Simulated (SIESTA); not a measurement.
SiO2:

```xyz
9
Lattice="4.9166 0.0000 0.0000 -2.4583 4.2579 0.0000 0.0000 0.0000 5.4316" Properties=species:S:1:pos:R:3 pbc="T T T"
Si    2.3049    0.0000    3.6211
Si    1.3058    2.2618    0.0000
Si   -1.1524    1.9961    1.8105
O     3.2409    0.6154    2.4561
O     2.7632    2.4989    0.6455
O     1.3708    1.1435    4.2666
O     0.3049    1.7589    1.1650
O     0.7826    3.6424    4.7861
O    -1.0875    3.1144    2.9756
```

The cell comes from a database or a generator and needn't be the stable form of this composition.

Base run:

```yaml
Program: SIESTA 5.4.2
Functional: PW91
Potentials_or_basis: PseudoDojo 0.4 standard (PBE files)
Basis: DZP (energy shift 0.003 Ry)
Grid_cutoff: 800 Ry
Energy_shift: 0.003 Ry
k_mesh: 6 × 6 × 5
Occupations: fermi-dirac, width 0.05 eV
Spin: no spin polarisation
```

Its results: band gap on the k mesh 6.05 eV, indirect (least direct gap 6.36 eV); pressure 7.6 GPa; largest force 0.642 eV/Å.

Task: The run is repeated on the same cell with these changes: functional from PW91 to BLYP. What comes out?

Result: Band gap on the k mesh 6.12 eV, indirect (least direct gap 6.42 eV); pressure 10.5 GPa; largest force 0.708 eV/Å.

BLYP binds less tightly than PW91, so the same cell stands under more pressure.

Caveats: the potentials were made for another functional, which shifts forces and pressure; the basis of atomic orbitals isn't converged, which shifts pressures, moduli and gaps.

Wall times with 9 atoms in the input: BLYP band structure, 2 min; PW91 band structure, 2 min. They ran on one thread of AMD EPYC 7R43 (Zen 3). Each time covers all that its run computed. The hosts were shared with other jobs, which can slow a run.
